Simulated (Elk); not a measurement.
An Elk run on MgAu with settings drawn from a wide range, so not all are converged; totals and levels move with the basis, and no second program has checked them. Method: DFT, PBEsol, all-electron APW+lo, Dirac cores, scalar-relativistic bands (Elk 11.2.3 with local patches). Elk's input is in atomic units.

Command: `OMP_NUM_THREADS=1 elk` The run took 57 s on 1 thread of Intel(R) Xeon(R) Platinum 8259CL CPU @ 2.50GHz (Skylake/Cascade Lake) (shared host), peak memory 0.1 GiB.

```
tasks
  0
  110
  115
  10
  21

xctype
  22

rgkmax
  7.5

gmaxvr
  16

lmaxapw
  9

lmaxo
  8

lmaxi
  4

nrmtscf
  2

nempty
  4

epspot
  1e-05

epsengy
  1e-05

maxscl
  100

swidth
  0.002

stype
  3

lradstp
  2

mixtype
  3

hmaxvr
  6

tforce
  .false.

lorbcnd
  .true.

sppath
  './'

avec
  6.11728319178 0.00000000000 0.00000000000
  0.00000000000 6.11728319178 0.00000000000
  0.00000000000 0.00000000000 6.11728319178

atoms
  2
  'Mg.in'
  1
  0.500000000000 0.500000000000 0.500000000000   0.000 0.000 0.000
  'Au.in'
  1
  0.000000000000 0.000000000000 0.000000000000   0.000 0.000 0.000

ngridk
  7 7 7

wplot
  120 100 1
  -0.55 0.3

plot1d
  8 30
  0.0000000000 0.0000000000 0.0000000000
  0.0000000000 0.5000000000 0.0000000000
  0.5000000000 0.5000000000 0.0000000000
  0.0000000000 0.0000000000 0.0000000000
  0.5000000000 0.5000000000 0.5000000000
  0.0000000000 0.5000000000 0.0000000000
  0.5000000000 0.5000000000 0.5000000000
  0.5000000000 0.5000000000 0.0000000000
```

Muffin-tin radii in the species files: Mg 2.16, Au 2.75 bohr.

The cell comes from COD entry 9008804, which wasn't checked; take it as a given geometry. The listed cell was then made from it by scaling, straining or moving an atom.

No spin–orbit coupling, which matters for the heavy atoms here.

Question: What does the run give?

Answer: It converged; total energy -19242.6046 Ha, charge error 0.0001 e; sphere charges Mg1 10.50, Au2 78.26 e; gap none; Mg1 core levels 1s 1252.3 eV below the Fermi level; 17 SCF iterations.
